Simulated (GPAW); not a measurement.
Crystal: HfS2.

```xyz
3
Lattice="3.6397 0.0000 0.0000 -1.8198 3.1520 0.0000 0.0000 0.0000 6.0556" Properties=species:S:1:pos:R:3 pbc="T T T"
Hf    0.0000    0.0000    0.0000
S     0.0000    2.1014    1.4294
S     1.8198    1.0507    4.6262
```

The cell is a database's computed one.

Base run:

- Program: GPAW 26.7.0
- Functional: PBE
- Potentials or basis: GPAW PAW data sets (gpaw-data 1.2.1)
- Cutoff: 600 eV
- Basis: pw
- k mesh: 6 × 6 × 3
- Occupations: fermi-dirac, width 0.05 eV
- Spin: spin-orbit coupling, no magnetisation

Its results: band gap on the k mesh 1.18 eV, indirect (least direct gap 1.91 eV); pressure 2.1 GPa; largest force 0.236 eV/Å.

Task: The run is repeated on the same cell with these changes: potentials or basis from GPAW PAW data sets (gpaw-data 1.2.1) to PAW data sets generated in the run's folder for this functional; spin from spin-orbit coupling, no magnetisation to no spin polarisation. What comes out?

Result: Band gap on the k mesh 1.28 eV, indirect (least direct gap 1.97 eV); pressure 2.1 GPa; largest force 0.236 eV/Å.

Spin-orbit coupling splits the band edges, which narrows the gap.

Caveats: this functional lacks dispersion, which binds the layers, so the pressure and a relaxed spacing across them are unreliable; spin-orbit coupling was added after a scalar SCF, so levels and gaps hold it while energy, forces, pressure and moments don't (some runs); this program's spin-orbit splittings come out too wide for heavy elements (some runs); spin-orbit coupling is left out, which moves the levels of the heavy elements (some runs); the mesh misses the band edges, which the band path finds closer together (some runs).

Time and hardware: of two timed runs behind this (PBE band structure; inputs of 3 atoms), the shorter took 46 s of wall time and the longer 52 s, on one thread of AMD EPYC 9R45 (Zen 5) or Intel Xeon 6975P-C (Granite Rapids). The hosts were shared with other jobs.
